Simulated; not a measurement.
# CuO (Tenorite) under changes of volume

One of the cells (10.135 Å³/atom); the others are scaled copies at fixed shape and fractional positions:

```
Cu O
1.0
     2.34185   -1.71130    0.00000
     2.34185    1.71130    0.00000
    -0.85003    0.00000    5.05787
Cu O
2 2
Direct
  0.50000 0.00000 0.50000
  0.00000 0.50000 0.00000
  0.41840 0.58160 0.75000
  0.58160 0.41840 0.25000
```

- Program: an electronic-structure code
- Functional: revPBE
- Potentials or basis: built-in PAW
- Cutoff: 420 eV (not typed: the program's choice for these potentials)
- k mesh: 10 × 10 × 5
- Occupations: fermi-dirac, width 0.05 eV
- Spin: no spin polarisation

```csv
volume (Å³/atom),energy over the lowest point (meV/atom),pressure (GPa),largest force (eV/Å)
9.527,78.87,23.5,0.005
9.730,52.44,18.4,0.073
9.932,32.11,13.9,0.145
10.135,?,?,?
10.338,7.25,6.1,0.271
10.540,1.66,2.8,0.326
10.743,0.00,-0.1,0.377
```

Question: What does the run at 10.135 Å³/atom give?

Answer: Energy over the lowest point 17.24 meV/atom; pressure 9.8 GPa; largest force 0.211 eV/Å.

Worked out: A Birch-Murnaghan fit of order 3 (a polynomial in V^(-2/3)) to the other rows has its minimum at 10.73 Å³/atom with B0 = V·E''(V) = 149 GPa and B' = 4.7 at fixed shape and positions, which overstates the stiffness. It gives 17.23 meV/atom at 10.135 Å³/atom, against the run's 17.24, and -dE/dV = 9.8 GPa, against 9.8.

Energies are extrapolated to zero smearing.

Caveats: the run has no spin polarisation; the PAW data sets come from PBE, with cores solved anew for the run's functional, which leaves a small shift of forces and pressure.

Cost: 7 timed runs behind this (revPBE single point; inputs of 4 atoms) needed 3.9 to 5.6 s of wall time each (median 4.1 s), on 2 threads of Arm Neoverse V1. Launch command: `dft run input.yaml --threads 2 --pin off --max-ram 5120MiB --backend cpu --events-out ev --progress --plain --runs-dir out`. The hosts were shared, and the program was a development build.
